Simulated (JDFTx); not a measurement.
Na2Te:

```
Te Na
1.0
     0.00000    3.65700    3.65700
     3.65700    0.00000    3.65700
     3.65700    3.65700    0.00000
Te Na
1 2
Direct
  0.00000 0.00000 0.00000
  0.75000 0.75000 0.75000
  0.25000 0.25000 0.25000
```

| Quantity | Value |
| --- | --- |
| Program | JDFTx 1.7.0 (patched build) |
| Task | relaxation of cell and atoms |
| Functional | LDA |
| Potentials or basis | PseudoDojo-SR-LDA-0.4.1-standard with smoothed tails |
| Cutoff | 1197 eV |
| Density cutoff | 9578 eV |
| k mesh | 6 × 6 × 6 |
| Occupations | fermi-dirac, width 0.05 eV |
| Spin | no spin polarisation |

At the start: pressure -1.6 GPa; volume 32.60 Å³/atom.

Problem. How do energy, volume and symmetry change on relaxing?

Solution. Over 6 steps the energy falls by 14.2 meV/atom and the volume is 29.98 Å³/atom (-8.1 %); space group Fm-3m (No. 225, to 0.05 Å).

The path:
```tsv
step	energy change (eV)	largest force (eV/Å)	pressure (GPa)	volume (Å³)
1	0.0000	0.0000	-1.60	97.81
2	-0.0092	0.0000	-1.45	96.84
3	-0.0420	0.0000	0.20	89.18
4	-0.0425	0.0000	-0.01	89.97
5	-0.0425	0.0000	0.00	89.94
6	-0.0425	0.0000	0.00	89.94
```

Final structure:
```
CELL_PARAMETERS angstrom
0.00000 3.55605 3.55605
3.55605 0.00000 3.55605
3.55605 3.55605 0.00000
ATOMIC_POSITIONS crystal
Te 0.00000 0.00000 0.00000
Na 0.75000 0.75000 0.75000
Na 0.25000 0.25000 0.25000
```

Caveat: the plane waves are those of the starting cell, so after so large a change of volume the result is rough.

The LDA cell relaxation behind this (3 atoms in its input) took 4.2 min of wall time on 2 threads of Arm Neoverse V2. Launch command: `jdftx -c 2 -i Na2Te.in -o Na2Te.out`. The host was shared with other jobs, which can slow a run.
